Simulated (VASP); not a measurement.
# KNbO3 (Pm-3m) in VASP: further runs, part 2 of 2

VASP 6.6.1.

**4. Electric field gradients, LDA**

Contents of INCAR:

```
SYSTEM = KNbO3
ALGO = Normal ; EDIFF = 1E-8
ENCUT = 520 ; ISIF = 2
ISMEAR = 0 ; LASPH = .TRUE.
LCHARG = .FALSE. ; LEFG = .TRUE.
LREAL = .FALSE. ; LWAVE = .FALSE.
NELM = 100 ; PREC = Accurate
SIGMA = 0.02
```

Contents of KPOINTS:

```
k-points
0
G
  7 7 7
  0 0 0
```

Contents of POSCAR:

```
KNbO3
1.0
    4.0291827800      0.0000000000      0.0000000000
    0.0000000000      4.0291827800      0.0000000000
    0.0000000000      0.0000000000      4.0291827800
Nb K O
1 1 3
Direct
    0.5000000000      0.5000000000      0.5000000000
    0.0000000000      0.0000000000      0.0000000000
    0.5000000000      0.5000000000      0.0000000000
    0.5000000000      0.0000000000      0.5000000000
    0.0000000000      0.5000000000      0.5000000000
```

Potentials or basis: VASP PAW LDA potentials, release 64 (Nb_sv, K_sv, O).

On the command line:

```sh
$ cat potpaw_LDA.64/Nb_sv/POTCAR potpaw_LDA.64/K_sv/POTCAR potpaw_LDA.64/O/POTCAR > POTCAR
$ mpirun -np 1 vasp_std > vasp.out
```

OUTCAR:

```text
SYSTEM = KNbO3
   EDIFF = 1E-8
   ENCUT = 520
   ISIF = 2
   ISMEAR = 0
   LASPH = .TRUE.
   LREAL = .FALSE.
   NELM = 100
   PREC = Accurate

 ion  position               nearest neighbor table
   1  0.500  0.500  0.500-   3 2.01   4 2.01   5 2.01   3 2.01   4 2.01   5 2.01
   2  0.000  0.000  0.000-   3 2.85   4 2.85   5 2.85   4 2.85   5 2.85   3 2.85   5 2.85   5 2.85
                             3 2.85   4 2.85   4 2.85   3 2.85
   3  0.500  0.500  0.000-   1 2.01   1 2.01   2 2.85   2 2.85   2 2.85   2 2.85
   4  0.500  0.000  0.500-   1 2.01   1 2.01   2 2.85   2 2.85   2 2.85   2 2.85
   5  0.000  0.500  0.500-   1 2.01   1 2.01   2 2.85   2 2.85   2 2.85   2 2.85

  LATTYP: Found a simple cubic cell.
 ALAT       =     4.0291827800

  Lattice vectors:

[... 768 lines left out ...]
   2      -0.000    -0.000    -0.000     0.000     0.000    -0.000
   3      -5.788    -5.788    11.576     0.000     0.000    -0.000
   4      -5.788    11.576    -5.788    -0.000     0.000    -0.000
   5      11.576    -5.788    -5.788     0.000     0.000    -0.000
---------------------------------------------------------------------

 Electric field gradients after diagonalization (V/A^2)
 (convention: |V_zz| > |V_xx| > |V_yy|)
----------------------------------------------------------------------
 ion       V_xx      V_yy      V_zz     asymmetry (V_yy - V_xx)/ V_zz
----------------------------------------------------------------------
   1       0.000     0.000    -0.000       0.024
   2      -0.000    -0.000    -0.000      -0.452
   3      -5.788    -5.788    11.576       0.000
   4      -5.788    -5.788    11.576       0.000
   5      -5.788    -5.788    11.576       0.000
----------------------------------------------------------------------

           NMR quadrupolar parameters

 Cq : quadrupolar parameter    Cq=e*Q*V_zz/h
 eta: asymmetry parameters     (V_yy - V_xx)/ V_zz
 Q  : nuclear electric quadrupole moment in mb (millibarn)
----------------------------------------------------------------------
 ion       Cq(MHz)       eta       Q (mb)
----------------------------------------------------------------------
   1      -0.000       0.024       1.000
   2      -0.000      -0.452       1.000
   3       0.028       0.000       1.000
   4       0.028       0.000       1.000
   5       0.028       0.000       1.000
----------------------------------------------------------------------
```

It took 16 s on 1 thread of Intel Xeon 6975P-C (Granite Rapids), shared host; peak memory 0.16 GiB.

Results:

* Free energy: -42.7513 eV
* Pressure: -10.0 GPa
* Band gap on the k mesh: 1.48 eV, indirect (least direct gap 2.09 eV)

Levels at points of the mesh, in eV from the valence-band top:
```csv
k point,band 16,band 17,band 18,band 19,band 20,band 21,band 22,band 23,band 24
"(0.00, 0.00, 0.00)",-0.99,-0.99,-0.61,-0.61,-0.61,1.48,1.48,1.48,5.30
```

Electric field gradients, principal values (V/Å²):
| atom | Vxx | Vyy | Vzz |
| --- | --- | --- | --- |
| 1 Nb | 0.000 | 0.000 | 0.000 |
| 2 K | 0.000 | 0.000 | 0.000 |
| 3 O | -5.788 | -5.788 | 11.576 |
| 4 O | -5.788 | -5.788 | 11.576 |
| 5 O | -5.788 | -5.788 | 11.576 |

Caveat: an odd mesh through Γ misses points on the zone boundary, where band edges often lie.

**5. Core levels, LDA**

Contents of INCAR:

```
SYSTEM = KNbO3
PREC = Accurate
ENCUT = 520
EDIFF = 1E-7
ISMEAR = 0
SIGMA = 0.02
LREAL = .FALSE.
LASPH = .TRUE.
NELM = 100
ALGO = Normal
ISIF = 2
LWAVE = .FALSE.
LCHARG = .FALSE.
GGA = CA
ICORELEVEL = 1
```

Contents of KPOINTS:

```
regular mesh
0
G
  7 7 7
  0 0 0
```

POSCAR is that of step 4.

Potentials or basis: VASP PAW LDA potentials, release 64 (Nb_sv, K_sv, O).

On the command line:

```sh
$ cat potpaw_LDA.64/Nb_sv/POTCAR potpaw_LDA.64/K_sv/POTCAR potpaw_LDA.64/O/POTCAR > POTCAR
$ mpirun -np 1 vasp_std > vasp.out
```

OUTCAR:

```text
SYSTEM = KNbO3
   PREC = Accurate
   ENCUT = 520
   EDIFF = 1E-7
   ISMEAR = 0
   LREAL = .FALSE.
   LASPH = .TRUE.
   NELM = 100
   ISIF = 2
   GGA = CA

 ion  position               nearest neighbor table
   1  0.500  0.500  0.500-   3 2.01   4 2.01   5 2.01   3 2.01   4 2.01   5 2.01
   2  0.000  0.000  0.000-   3 2.85   4 2.85   5 2.85   4 2.85   5 2.85   3 2.85   5 2.85   5 2.85
                             3 2.85   4 2.85   4 2.85   3 2.85
   3  0.500  0.500  0.000-   1 2.01   1 2.01   2 2.85   2 2.85   2 2.85   2 2.85
   4  0.500  0.000  0.500-   1 2.01   1 2.01   2 2.85   2 2.85   2 2.85   2 2.85
   5  0.000  0.500  0.500-   1 2.01   1 2.01   2 2.85   2 2.85   2 2.85   2 2.85

  LATTYP: Found a simple cubic cell.
 ALAT       =     4.0291827800

  Lattice vectors:

 A1 = (   4.0291827800,   0.0000000000,   0.0000000000)
 A2 = (   0.0000000000,   4.0291827800,   0.0000000000)
 A3 = (   0.0000000000,   0.0000000000,   4.0291827800)

Analysis of symmetry for initial positions (statically):
=====================================================================
 Subroutine PRICEL returns:
 Original cell was already a primitive cell.

 Routine SETGRP: Setting up the symmetry group for a
 simple cubic supercell.

 Subroutine GETGRP returns: Found 48 space group operations
 (whereof 48 operations were pure point group operations)
 out of a pool of 48 trial point group operations.

The static configuration has the point symmetry O_h .

Analysis of symmetry for dynamics (positions and initial velocities):
=====================================================================
 Subroutine PRICEL returns:
 Original cell was already a primitive cell.

 Routine SETGRP: Setting up the symmetry group for a
 simple cubic supercell.

 Subroutine GETGRP returns: Found 48 space group operations
 (whereof 48 operations were pure point group operations)
 out of a pool of 48 trial point group operations.

The dynamic configuration has the point symmetry O_h .

 Subroutine INISYM returns: Found 48 space group operations
 (whereof 48 operations are pure point group operations),
 and found     1 'primitive' translations

----------------------------------------------------------------------------------------

                                     Primitive cell

  volume of cell :      65.4110

  direct lattice vectors                    reciprocal lattice vectors
     4.029182780  0.000000000  0.000000000     0.248189287  0.000000000  0.000000000
     0.000000000  4.029182780  0.000000000     0.000000000  0.248189287  0.000000000
     0.000000000  0.000000000  4.029182780     0.000000000  0.000000000  0.248189287

  length of vectors
     4.029182780  4.029182780  4.029182780     0.248189287  0.248189287  0.248189287

  position of ions in fractional coordinates (direct lattice)
     0.500000000  0.500000000  0.500000000
     0.000000000  0.000000000  0.000000000
     0.500000000  0.500000000  0.000000000
     0.500000000  0.000000000  0.500000000
     0.000000000  0.500000000  0.500000000

  ion indices of the primitive-cell ions
   primitive index   ion index
                 1           1
                 2           2
[... 54 lines left out ...]
   total plane-waves  NPLWV =  27000
   dimension x,y,z NGX =    30 NGY =   30 NGZ =   30
   dimension x,y,z NGXF=    60 NGYF=   60 NGZF=   60
   ions per type =               1   1   3
   NGX,Y,Z   is equivalent  to a cutoff of  12.38, 12.38, 12.38 a.u.
   NGXF,Y,Z  is equivalent  to a cutoff of  24.76, 24.76, 24.76 a.u.
 SYSTEM =  KNbO3
   PREC   = accura    normal or accurate (medium, high low for compatibility)
   ISTART =      0    job   : 0-new  1-cont  2-samecut
   ICHARG =      2    charge: 1-file 2-atom 10-const
   ISPIN  =      1    spin polarized calculation?
   LNONCOLLINEAR =      F non collinear calculations
   LSORBIT =      F    spin-orbit coupling
   LASPH  =      T    aspherical Exc in radial PAW
   ENCUT  =  520.0 eV  38.22 Ry    6.18 a.u.   7.49  7.49  7.49*2*pi/ulx,y,z
   NELM   =    100;   NELMIN=  2; NELMDL= -5     # of ELM steps
   EDIFF  = 0.1E-06   stopping-criterion for ELM
   LREAL  =      F    real-space projection
   EDIFFG = 0.1E-05   stopping-criterion for IOM
   NSW    =      0    number of steps for IOM
   IBRION =     -1    ionic relax: 0-MD 1-quasi-New 2-CG
   NFREE  =      0    steps in history (QN), initial steepest desc. (CG)
   ISIF   =      2    stress and relaxation
   ISYM   =      2    0-nonsym 1-usesym 2-fastsym
   POTIM  = 0.5000    time-step for ionic-motion
   TEBEG  =    0.0;   TEEND  =   0.0 temperature during run
   PSTRESS=    0.0 pullay stress
   NELECT =      40.0000    total number of electrons
   NUPDOWN=      -1.0000    fix difference up-down
   EMIN   =  10.00;   EMAX   =-10.00  energy-range for DOS
   EFERMI =   0.00;   METHOD = LEGACY
   ISMEAR =     0;   SIGMA  =   0.02  broadening in eV -4-tet -1-fermi 0-gaus
   EFERMI_NEDOS =   21; number of points for ismear=-14 and -15
   IALGO  =     38    algorithm
   IMIX   =      4    mixing-type and parameters
     AMIX     =   0.40;   BMIX     =  1.00
     AMIX_MAG =   1.60;   BMIX_MAG =  1.00
  volume/ion in A,a.u.               =      13.08        88.28
  Fermi-wavevector in a.u.,A,eV,Ry     =   1.389562  2.625891 26.271244  1.930882
  Thomas-Fermi vector in A             =   2.513581
   LORBIT       =      0    0 simple, 1 ext, 2 COOP (PROOUT), +10 PAW based schemes
   GGA     = CA    functional components
   LHFCALC =     F    Hartree Fock is set to
   AEXX    =    0.0000 exact exchange contribution
   IVDW    =     0    specifies the selected vdW correction
   LEPSILON=     F    determine dielectric tensor
   LRPA    =     F    only Hartree local field effects (RPA)
 non-spin polarized calculation
 Gauss-broadening in eV      SIGMA  =   0.02
  energy-cutoff  :      520.00
  volume of cell :       65.41
 maximum number of plane-waves:      1791
 NGX is ok and might be reduce to    30
   NGX = 15   NGY = 15   NGZ = 15

 number of electron      39.9999979 magnetization

 Free energy of the ion-electron system (eV)
  ---------------------------------------------------
  ext. energy  EPLUGINS =         0.00000000
  ---------------------------------------------------
  free energy    TOTEN  =       -42.75132381 eV

  energy without entropy =      -42.75132381  energy(sigma->0) =      -42.75132381

 the core state eigenenergies are
   1-  1s -18698.8643  2s  -2613.9452  2p  -2337.4782  3s   -430.6298  3p   -339.9013
       3d   -190.6234
   2-  1s  -3493.3314  2s   -340.5448  2p   -268.6249
   3-  1s   -496.8951
   4-  1s   -496.8951
   5-  1s   -496.8951

 E-fermi :   2.8760     XC(G=0): -11.2567

 val. band max:        2.7729999281   @ k =   0.4286   0.4286   0.4286
 cond. band min:       4.2482839037   @ k =   0.0000   0.0000   0.0000
 fundamental gap:      1.4752839757
 Fermi energy:         2.8760008405

 k-point     1 :       0.0000    0.0000    0.0000
  band No.  band energies     occupation
      1     -51.8169      2.00000
      2     -28.0431      2.00000
      3     -28.0431      2.00000
      4     -28.0431      2.00000
      5     -24.0677      2.00000
      6     -13.9936      2.00000
[... 263 lines left out ...]
  band No.  band energies     occupation
      1     -51.8157      2.00000
      2     -28.0660      2.00000
      3     -28.0646      2.00000
      4     -28.0646      2.00000
      5     -24.0538      2.00000
      6     -13.8009      2.00000
      7     -13.3663      2.00000
      8     -13.3663      2.00000
      9      -7.8638      2.00000
     10      -7.8638      2.00000
     11      -7.7634      2.00000
     12      -0.0698      2.00000
     13       0.0678      2.00000

------------------------ aborting loop because EDIFF is reached ----------------------------------------

  FORCE on cell =-STRESS in cart. coord.  units (eV):
  Direction    XX          YY          ZZ          XY          YZ          ZX
  --------------------------------------------------------------------------------------
  -------------------------------------------------------------------------------------
  Total       -4.0794191     -4.0794191     -4.0794191      0.0000000      0.0000000     -0.0000000
  in kB      -99.9212833    -99.9212833    -99.9212833      0.0000000      0.0000000     -0.0000000
  external PRESSURE =     -99.9212833 kB  Pullay stress =       0.0000000 kB

 VOLUME and BASIS-vectors are now :
 -----------------------------------------------------------------------------
  energy-cutoff  :      520.00
  volume of cell :       65.41
      direct lattice vectors                 reciprocal lattice vectors
     4.029182780  0.000000000  0.000000000     0.248189287  0.000000000  0.000000000
     0.000000000  4.029182780  0.000000000     0.000000000  0.248189287  0.000000000
     0.000000000  0.000000000  4.029182780     0.000000000  0.000000000  0.248189287

 POSITION                                       TOTAL-FORCE (eV/Angst)
 -----------------------------------------------------------------------------------
      2.01459      2.01459      2.01459         0.000000      0.000000      0.000000
      0.00000      0.00000      0.00000         0.000000      0.000000      0.000000
      2.01459      2.01459      0.00000         0.000000      0.000000      0.000000
      2.01459      0.00000      2.01459         0.000000      0.000000      0.000000
      0.00000      2.01459      2.01459         0.000000      0.000000      0.000000
 -----------------------------------------------------------------------------------
    total drift:                                0.000000      0.000000     -0.000000

  FREE ENERGIE OF THE ION-ELECTRON SYSTEM (eV)
  ---------------------------------------------------
  free  energy   TOTEN  =       -42.7513238100 eV

  energy  without entropy=      -42.7513238100  energy(sigma->0) =      -42.75132381
```

Wall time 15 s (1 thread of Intel Xeon 6975P-C (Granite Rapids), shared host); peak memory 0.16 GiB.

Results:

```
Free energy            : -42.7513 eV
Pressure               : -10.0 GPa
Band gap on the k mesh : 1.48 eV, indirect (least direct gap 2.09 eV)
```

Core levels (eV, on the scale of the bands):
| atom | levels |
| --- | --- |
| 1 Nb | 1s -18698.9, 2s -2613.9, 2p -2337.5, 3s -430.6, 3p -339.9, 3d -190.6 |
| 2 K | 1s -3493.3, 2s -340.5, 2p -268.6 |
| 3 O | 1s -496.9 |
| 4 O | 1s -496.9 |
| 5 O | 1s -496.9 |

Caveat: an odd mesh through Γ misses points on the zone boundary, where band edges often lie.

**6. For comparison**

An earlier run on the cell as given: functional PBE; potentials or basis VASP PAW PBE potentials, release 64 (Nb_sv, K_sv, O); cutoff 520 eV; k mesh 7 × 7 × 7; occupations fermi-dirac, width 0.05 eV; no spin polarisation.

* Pressure: -0.5 GPa
* Band gap on the k mesh: 1.56 eV, indirect (least direct gap 2.17 eV)

**7. Summary**

| task | level | potentials or basis | smearing | k mesh for the DOS | occupations for the DOS | gap on the mesh (eV) | pressure (GPa) |
| --- | --- | --- | --- | --- | --- | --- | --- |
| optical spectrum | LDA | VASP PAW LDA potentials, release 64 (Nb_sv, K_sv, O) | gaussian 0.02 eV | - | - | 1.48 | -10.0 |
| density of states | LDA | VASP PAW LDA potentials, release 64 (Nb_sv, K_sv, O) | gaussian 0.02 eV | 11 × 11 × 11 | tetrahedron | - | - |
| electric field gradients | LDA | VASP PAW LDA potentials, release 64 (Nb_sv, K_sv, O) | gaussian 0.02 eV | - | - | 1.48 | -10.0 |
| core levels | LDA | VASP PAW LDA potentials, release 64 (Nb_sv, K_sv, O) | gaussian 0.02 eV | - | - | 1.48 | -10.0 |
| single point | PBE | VASP PAW PBE potentials, release 64 (Nb_sv, K_sv, O) | fermi-dirac 0.05 eV | - | - | 1.56 | -0.5 |

Alike in all rows: no spin polarisation; cell as given; k mesh 7 × 7 × 7; cutoff (eV) 520.

Caveats: an odd mesh through Γ misses points on the zone boundary, where band edges often lie (some runs); spectra need much finer meshes, so this one isn't converged (some runs); independent-particle spectra lack excitons (some runs).

Absolute energies hang on the potentials; compare differences alone.
